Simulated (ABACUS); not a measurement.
Runs of ABACUS 3.10.1 on RbCl. The structure is cubic, space group Fm-3m (No. 225). The conventional cell has a = 6.548 Å, b = 6.548 Å, c = 6.548 Å, α = 90.00°, β = 90.00°, γ = 90.00°. Around Rb (site symmetry m-3m) lie 6 Cl at 3.27 Å. Cl (site symmetry m-3m) has 6 Rb at 3.27 Å as nearest neighbours. 

| task | level | potentials or basis | cell | k mesh | cutoff (eV) | max steps of the relaxation | force threshold | optimiser | stress threshold | SCF threshold on the density | gap on the mesh (eV) | pressure (GPa) |
| --- | --- | --- | --- | --- | --- | --- | --- | --- | --- | --- | --- | --- |
| relaxation of cell and atoms | PW91 | SG15 ONCV 1.2 PBE, plane waves | relaxed | 6 × 6 × 6 | 816 | 60 | 0.01 eV/Å | cg | 1 kbar | 1e-08 | (a) | 0.0 |
| single point | PBE | PseudoDojo NC SR 0.4.1 PBE standard, DZP LCAO (the cutoffs set its grid) | atoms moved at random, drawn with an rms of 0.05 Å | 7 × 7 × 7 | 1361 | - | - | - | - | 1e-07 | 5.17 | 1.3 |
| single point | PBE | PseudoDojo NC SR 0.4.1 PBE standard, DZP LCAO (the cutoffs set its grid) | as given | 7 × 7 × 7 | 1361 | - | - | - | - | 1e-07 | 5.17 | 1.2 |
| single point | PBE | PseudoDojo NC SR 0.5 PBE standard, plane waves | as given | 6 × 6 × 6 | 789 | - | - | - | - | 1e-08 | 5.05 | 1.1 |
| single point | PW91 | SG15 ONCV 1.2 PBE, plane waves | as given | 6 × 6 × 6 | 816 | - | - | - | - | 1e-08 | 5.08 | 1.1 |

Alike in all rows: no spin polarisation; smearing fermi-dirac 0.05 eV.

Question: Estimate the missing entries.

Answer: (a) 4.88.

Caveats: the potentials were made for another functional, which shifts forces and pressure (some runs); the atomic orbitals were generated for these runs and aren't a published set (some runs); the basis of atomic orbitals isn't converged, which shifts pressures, moduli and gaps (some runs).

A k mesh can miss the band edges, and the runs leave out spin-orbit coupling on Rb.

Wall times with 2 atoms in the input: PBE band structure, 5.8 s; PBE single point (2 runs), 5.3 to 7.4 s each; PW91 band structure, 12 s; PW91 cell relaxation, 17 s. They ran on 4 MPI ranks of various Intel Xeon processors. Launch command of the longest: `OMP_NUM_THREADS=1 mpirun -np 4 abacus > log`. The times give a sense of scale, and aren't a controlled comparison. The hosts were shared with other jobs.
